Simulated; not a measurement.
**Equation of state of LaPd3 from a dense series**

```yaml
crystal:
  lattice:
    - [4.22800, 0.00000, 0.00000]
    - [0.00000, 4.22800, 0.00000]
    - [0.00000, 0.00000, 4.22800]
  atoms:
    - { symbol: La, position: [0.00000, 0.00000, 0.00000] }
    - { symbol: Pd, position: [0.00000, 0.50000, 0.50000] }
    - { symbol: Pd, position: [0.50000, 0.00000, 0.50000] }
    - { symbol: Pd, position: [0.50000, 0.50000, 0.00000] }
```

Atom numbers follow the list: La1, Pd2, Pd3, Pd4.

The cell comes from COD entry 1523422, which wasn't checked; take it as a given geometry.

Spin polarisation is left out, and whether a magnetic state lies lower isn't shown here.

Spin–orbit coupling is left out, though it moves levels of the heavy atoms by tenths of an eV or more.

These are results of an electronic-structure code, DFT, PBEsol, all-electron LAPW, scalar-relativistic, not measurements.

Sampling and basis: a Γ-centred 9×9×9 k mesh, Fermi–Dirac smearing of 0.03 eV, basis error target 1 meV/atom, no spin polarisation.

The cell is scaled evenly. Fractional coordinates are held (clamped ions).

```tsv
V (Å³/atom)	P (GPa)
17.761	0.84
18.139	-1.84
18.517	-4.20
18.706	-5.27
18.895	-6.27
19.084	-7.21
19.273	-8.09
19.651	-9.69
```

Problem. Fit a third-order Birch–Murnaghan curve to the pressures.

Solution. P = (3B0/2)(y^(7/2) − y^(5/2))[1 + (3/4)(B0′ − 4)(y − 1)] with y = (V0/V)^(2/3) fits within 0.01 GPa for V0 = 17.874 Å³/atom, B0 = 130.0 GPa and B0′ = 5.08.

Problem. Predict the pressure at the withheld volume, 20.029 Å³/atom.

Solution. There y = 0.9269, so the fit gives -11.09 GPa; the run gave -11.10 GPa.

Time and hardware: 9 timed runs behind this (inputs of 4 atoms) took 26 to 71 s of wall time each (median 38 s), on one thread of Arm Neoverse V1 or Intel Xeon 6975P-C (Granite Rapids). Launch command: `dft run input.yaml --threads 1 --pin off --max-ram 4096MiB --backend cpu --events-out ev --progress --plain --runs-dir out`. The hosts were shared with other jobs. The program was a development build.
